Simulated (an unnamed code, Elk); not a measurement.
# CdSe: Fourier components of the all-electron density

```
Cd Se
1.0
     0.00000    3.07027    3.07027
     3.07027    0.00000    3.07027
     3.07027    3.07027    0.00000
Cd Se
1 1
Cartesian
  0.0000 0.0000 0.0000
  1.5351 1.5351 1.5351
```

Atom numbers follow the list: Cd1, Se2.

Conventional cell: a = 6.141 Å, b = 6.141 Å, c = 6.141 Å, α = 90.00°, β = 90.00°, γ = 90.00°. Cd (atom 1) has 4 Se at 2.66 Å as nearest neighbours. Se (atom 2) has 4 Cd at 2.66 Å as nearest neighbours.

The cell is the one relaxed in the Materials Project (mp-2691), not relaxed further here; entries there can be hypothetical.

The calculation used DFT, PBE, all-electron APW+lo, Dirac cores, scalar-relativistic bands (Elk 11.2.3 with local patches).

The runs use a Γ-centred 7×7×7 k mesh, Fermi–Dirac smearing of 0.0136 eV, R·Kmax = 8 on the mean sphere radius, lmax = 10, no spin polarisation; the unnamed code's LAPW agrees with Elk's plain run of this crystal within 0.15 eV in the gap (where the two part, Elk's levels and gaps are left out).

|F| is in electrons for the cell listed above (2 atoms), for atoms at rest (no thermal factor, no anomalous dispersion); h k l refer to that cell's reciprocal vectors, one member of each set of equal d and |F|.

```csv
h k l,count,d (Å),sin θ/λ (1/Å),F modulus (e)
0 1 0,8,3.5452,0.141,51.80
0 1 1,6,3.0703,0.163,12.37
2 1 1,12,2.1710,0.230,62.78
0 1 2,24,1.8514,0.270,42.38
2 0 0,8,1.7726,0.282,10.40
0 2 2,6,1.5351,0.326,54.30
1 -2 0,24,1.4087,0.355,37.39
1 2 3,24,1.3731,0.364,?
2 3 3,24,1.2534,0.399,48.86
3 1 3,24,1.1817,0.423,33.84
0 3 0,8,1.1817,0.423,33.84
2 2 4,12,1.0855,0.461,44.80
2 -2 -1,48,1.0379,0.482,31.21
3 -1 0,24,1.0234,0.489,7.26
3 3 0,6,1.0234,0.489,7.26
3 4 1,24,0.9709,0.515,?
4 3 4,24,0.9364,0.534,29.13
0 2 4,24,0.9257,0.540,?
4 0 0,8,0.8863,0.564,39.05
5 2 2,24,0.8598,0.581,27.44
3 0 4,24,0.8598,0.581,27.44
3 1 -2,24,0.8515,0.587,6.85
2 -3 1,48,0.8206,0.609,36.90
4 5 4,24,0.7994,0.625,26.04
2 4 -1,48,0.7994,0.625,26.04
0 4 4,6,0.7676,0.651,35.08
5 5 3,24,0.7502,0.667,24.84
0 1 5,24,0.7447,0.671,6.85
4 3 -1,24,0.7447,0.671,6.85
3 3 -2,24,0.7237,0.691,33.51
```

Problem. Fill in the row 0 2 4.

Solution. |F| = 6.97 e.

Problem. Fill in the row 3 4 1.

Solution. |F| = 41.62 e.

Problem. Fill in the row 1 2 3.

Solution. |F| = 8.81 e.

Problem. What is F(000)?

Solution. The number of electrons in the cell, 82.

Wall times with 2 atoms in the input: unnamed code, 41 s on one thread of Arm Neoverse V1. Time covers all that its run computed. Some hosts were shared, and the unnamed code was a development build.
